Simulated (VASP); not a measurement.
Crystal: ScF3.

```
CELL_PARAMETERS angstrom
4.01245 0.00000 0.00000
0.00000 4.01245 0.00000
0.00000 0.00000 4.01245
ATOMIC_POSITIONS crystal
Sc 0.00000 0.00000 0.00000
F 0.50000 0.00000 0.00000
F 0.00000 0.50000 0.00000
F 0.00000 0.00000 0.50000
```

| Quantity | Value |
| --- | --- |
| Program | VASP 6.6.1 |
| Task | relaxation of cell and atoms |
| Functional | PBE |
| Potentials or basis | VASP PAW PBE potentials, release 64 (Sc_sv, F) |
| Cutoff | 600 eV |
| k mesh | 6 × 6 × 6 |
| Occupations | gaussian, width 0.02 eV |
| Spin | no spin polarisation |

At the start: pressure 4.1 GPa; volume 16.15 Å³/atom.

Task: How do energy, volume and symmetry change on relaxing?

Result: Over 3 steps the energy falls by 8.6 meV/atom and the volume is 16.84 Å³/atom (+4.3 %); space group Pm-3m (No. 221, to 0.05 Å).

Step by step:
```csv
step,energy change (eV),largest force (eV/Å),pressure (GPa),volume (Å³)
1,0.0000,0.0000,4.12,64.60
2,-0.0287,0.0000,-1.48,68.56
3,-0.0343,0.0000,-0.03,67.37
```

Final structure:
```cif
data_structure
_symmetry_space_group_name_H-M 'P 1'
_symmetry_Int_Tables_number 1
_cell_length_a 4.0690
_cell_length_b 4.0690
_cell_length_c 4.0690
_cell_angle_alpha 90.000
_cell_angle_beta 90.000
_cell_angle_gamma 90.000
_cell_volume 67.37
loop_
_atom_site_label
_atom_site_type_symbol
_atom_site_fract_x
_atom_site_fract_y
_atom_site_fract_z
_atom_site_occupancy
Sc1 Sc 0.00000 0.00000 0.00000 1
F1 F 0.50000 0.00000 0.00000 1
F2 F 0.00000 0.50000 0.00000 1
F3 F 0.00000 0.00000 0.50000 1
```

The PBE cell relaxation behind this (4 atoms in its input) took 47 s on one MPI rank of Intel Xeon Platinum 8488C (Sapphire Rapids). The command was `mpirun -np 1 vasp_std > vasp.out`. The host was shared, so the time is rough.
